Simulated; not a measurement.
## LaSc3B4O12: Electric field gradients

The cell is a structure deposited in the COD whose atoms were relaxed with PBE, the cell held.

```cif
data_LaSc3B4O12
_symmetry_space_group_name_H-M 'R32:H'
_symmetry_Int_Tables_number 155
_cell_length_a 9.8190
_cell_length_b 9.8190
_cell_length_c 7.9870
_cell_angle_alpha 90.000
_cell_angle_beta 90.000
_cell_angle_gamma 120.000
loop_
_atom_site_label
_atom_site_type_symbol
_atom_site_symmetry_multiplicity
_atom_site_Wyckoff_symbol
_atom_site_fract_x
_atom_site_fract_y
_atom_site_fract_z
La La 3 a 0.0000 0.0000 0.0000
Sc Sc 9 d 0.1596 0.3333 0.3333
B5 B 9 e 0.0000 0.5153 0.5000
B8 B 3 b 0.0000 0.0000 0.5000
O9 O 9 e 0.0000 0.3739 0.5000
O12 O 9 e 0.1416 0.1416 0.5000
O15 O 18 f 0.1378 0.6574 0.4866
```

One atom of each set is listed; the run and its k-mesh use a cell of 20 atoms with edges of 6.26, 6.26, 6.26 Å.

Method: Kohn–Sham DFT, PBE, plane waves and PAW, scalar-relativistic, 420 eV cutoff, Γ-centred 3×3×3 k-points, Fermi–Dirac smearing 0.02 eV.

V_zz is the principal component of the electric field gradient with the largest magnitude, η = (V_xx − V_yy)/V_zz and C_Q = eQV_zz/h. ν_Q = 3|C_Q|/[2I(2I − 1)].

139La: I = 7/2, Q = 206.0 mb; ⁴⁵Sc: I = 7/2, Q = -220.0 mb; B-10: I = 3, Q = 84.59 mb; ¹⁷O: I = 5/2, Q = -25.58 mb. Quadrupole moments are those of Pyykkö's year-2017 table.

Task: Give the quadrupolar parameters of the distinct sites.

Result: 

```tsv
site	atoms	first shell	C_Q (MHz)	η	ν_Q (MHz)
La	1	6 O at 2.36 Å	-84.3	0.00	6.02
Sc	3	6 O at 2.05–2.24 Å	20.6	0.69	1.47
B5	3	3 O at 1.38–1.39 Å	5.02	0.06	0.502
B8	1	3 O at 1.39 Å	4.94	0.00	0.494
O9	3	1 B at 1.39 Å, 2 Sc at 2.24 Å	-3.58	0.76	0.537
O12	3	1 B at 1.39 Å, 2 Sc at 2.24 Å	3.42	0.84	0.513
O15	6	1 B at 1.38 Å, 1 Sc at 2.05 Å, angle 126°; also 1 La at 2.36 Å	-3.75	0.91	0.563
```

An axis of threefold or higher order runs through La and B8, so V_zz lies along it and η is zero. At B5 V_zz stands upright on the plane through its three neighbours (within 2°).

At this cell the PBE pressure is 2.1 GPa (principal stresses up to 10 GPa in size), so it isn't the equilibrium cell of PBE. Without spin–orbit coupling (the program notes it for La) the gradients can shift by some per cent, and by up to a factor of two, as the program warns.

Cost: a run of the calculation behind this (20 atoms in its input) took 33 s of wall time on 4 threads of Arm Neoverse N1. Command: `dft run input.yaml --threads 4 --pin off --max-ram 8192MiB --backend cpu --events-out ev --progress --plain --runs-dir out`. The host was shared, so the time is rough. The program was a development build.
